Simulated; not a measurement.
MnB$_{2}$: frozen-core PAW against all-electron methods

```
Mn B
1.0
     3.00500    0.00000    0.00000
    -1.50250    2.60241    0.00000
     0.00000    0.00000    3.03800
Mn B
1 2
Direct
  0.00000 0.00000 0.00000
  0.33333 0.66667 0.50000
  0.66667 0.33333 0.50000
```

Atom numbers follow the list: Mn1, B2, B3.

The cell comes from COD entry 1510756, which wasn't checked; take it as a given geometry.

Other magnetic orders may lie lower; this is the state that the run reached.

Levels of theory: DFT, PBE, PAW with the program's default frozen-core files, scalar-relativistic; DFT, PBE, all-electron LAPW, scalar-relativistic.

For PAW: a Γ-centred 14×14×12 k mesh, Fermi–Dirac smearing of 0.05 eV, cutoff 420 eV, spin-polarised from start moments Mn1 4 μB. LAPW targets a basis error of 0.5 meV/atom. The runs share mesh, smearing and spin set-up. Plane-wave (PAW) pressures include the program's estimate of the Pulay term.

Stress and pressure are positive in compression.

Levels count from the Fermi level.

PAW results:

```json
{"quantity": "pressure (GPa)", "PAW": "-10.29"}
{"quantity": "stress xx (GPa)", "PAW": "-8.56"}
{"quantity": "stress zz (GPa)", "PAW": "-13.73"}
{"quantity": "moment of the cell (μB)", "PAW": "1.930"}
{"quantity": "highest filled spin-up level at A (eV)", "PAW": "-0.945"}
{"quantity": "lowest empty spin-up level at A (eV)", "PAW": "6.467"}
{"quantity": "highest filled spin-up level at K (eV)", "PAW": "-1.525"}
{"quantity": "lowest empty spin-up level at K (eV)", "PAW": "5.015"}
{"quantity": "highest filled spin-up level at M (eV)", "PAW": "-0.819"}
{"quantity": "lowest empty spin-up level at M (eV)", "PAW": "3.535"}
```

Problem. What does LAPW (all electrons) give for the same quantities?

Solution. 
```
                              quantity    LAPW
                        pressure (GPa)  -10.30
                       stress xx (GPa)   -8.59
                       stress zz (GPa)  -13.73
               moment of the cell (μB)   1.925
highest filled spin-up level at A (eV)  -0.953
  lowest empty spin-up level at A (eV)   6.464
highest filled spin-up level at K (eV)  -1.530
  lowest empty spin-up level at K (eV)   5.019
highest filled spin-up level at M (eV)  -0.829
  lowest empty spin-up level at M (eV)   3.530
```

Cost: of two timed runs behind this (inputs of 3 atoms), the shorter needed 31 s of wall time and the longer 71 s, on one thread of Arm Neoverse V2. Launch command: `dft run input.yaml --threads 1 --pin off --max-ram 6144MiB --backend cpu --events-out ev --progress --plain --runs-dir out`. The hosts were shared, and the program was a development build.
